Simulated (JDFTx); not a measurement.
Crystal: FeO (Wuestite).

```xyz
2
Lattice="0.0000 2.1554 2.1554 2.1554 0.0000 2.1554 2.1554 2.1554 0.0000" Properties=species:S:1:pos:R:3 pbc="T T T"
Fe    0.0000    0.0000    0.0000
O     2.1554    2.1554    2.1554
```

| Quantity | Value |
| --- | --- |
| Program | JDFTx 1.7.0 (patched build) |
| Task | relaxation of cell and atoms |
| Functional | PBE |
| Potentials or basis | PseudoDojo-SR-PBE-0.5-standard with smoothed tails |
| Cutoff | 1225 eV |
| Density cutoff | 9796 eV |
| k mesh | 7 × 7 × 7 |
| Occupations | fermi-dirac, width 0.05 eV |
| Spin | no spin polarisation |

At the start: pressure -25.8 GPa; volume 10.01 Å³/atom.

**Question.** How do energy, volume and symmetry change on relaxing?

**Answer.** Over 7 steps the energy falls by 137.3 meV/atom and the volume is 8.54 Å³/atom (-14.7 %); space group Fm-3m (No. 225, to 0.05 Å).

The path:
```tsv
step	energy change (eV)	largest force (eV/Å)	pressure (GPa)	volume (Å³)
1	0.0000	0.0000	-25.78	20.03
2	-0.1171	0.0000	-21.07	19.23
3	-0.2648	0.0000	6.94	16.62
4	-0.2746	0.0000	-0.44	17.12
5	-0.2746	0.0000	-0.03	17.09
6	-0.2746	0.0000	-0.01	17.09
7	-0.2746	0.0000	0.00	17.09
```

Final structure:
```xyz
2
Lattice="0.0000 2.0444 2.0444 2.0444 0.0000 2.0444 2.0444 2.0444 0.0000" Properties=species:S:1:pos:R:3 pbc="T T T"
Fe    0.0000    0.0000    0.0000
O     2.0444    2.0444    2.0444
```

Caveat: the k mesh is coarse (spacing up to 0.36 Å⁻¹), so the values aren't converged; the plane waves are those of the starting cell, so after so large a change of volume the result is rough; the run has no spin polarisation.

Cost: the PBE cell relaxation behind this (2 atoms in its input) took 74 s on one thread of Intel Xeon 6975P-C (Granite Rapids). The command was `jdftx -c 1 -i FeO.in -o FeO.out`. The host was shared with other jobs.
